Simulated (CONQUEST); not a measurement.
Crystal: GaAs.

```xyz
4
Lattice="3.9978 0.0000 0.0000 0.0000 3.9978 0.0000 0.0000 0.0000 5.6537" Properties=species:S:1:pos:R:3 pbc="T T T"
As    0.0000    1.9989    1.4134
As    1.9989    0.0000    4.2403
Ga    0.0000    0.0000    0.0000
Ga    1.9989    1.9989    2.8268
```

- Program: CONQUEST 1.3
- Task: single point
- Functional: PBE
- Potentials or basis: PseudoDojo NC PBE, DZP, grid cutoff 120 Ha
- k mesh: 7 × 7 × 5
- Occupations: fermi-dirac, width 0.05 eV
- Spin: no spin polarisation

On this cell: pressure 3.9 GPa; largest force zero by symmetry; band gap on the k mesh 0.55 eV.

The same run follows on a disturbed copy (atoms moved at random, drawn with an rms of 0.05 Å):

```
CELL_PARAMETERS angstrom
3.99777 0.00000 0.00000
0.00000 3.99777 0.00000
0.00000 0.00000 5.65370
ATOMIC_POSITIONS crystal
As 0.00826 0.50906 0.24884
As 0.50826 0.00906 0.74884
Ga 0.48894 0.50016 0.50949
Ga 0.98894 0.00016 0.00949
```

Q: What changes?

A: The energy moves by +24.6 meV/atom; pressure 4.3 GPa; largest force 0.930 eV/Å; band gap on the k mesh 0.22 eV.

Forces in eV/Å, atoms in the order of the input:
```
As  -0.629 -0.409  0.529
As  -0.629 -0.409  0.529
Ga   0.637  0.414 -0.536
Ga   0.637  0.414 -0.536
```

Caveats: the box holds several primitive cells, so bands are folded and the points are those of the box's own zone; the basis of atomic orbitals isn't converged, which shifts pressures, moduli and gaps; the run breaks the cell's symmetry a little (some runs); an odd mesh through Γ misses points on the zone boundary, where band edges often lie (some runs).

Time and hardware: of two timed runs behind this (PBE single point), the shorter needed 62 s of wall time and the longer 70 s, on one thread of Intel Xeon 6975P-C (Granite Rapids). Launch command: `Conquest`. The hosts were shared with other jobs.
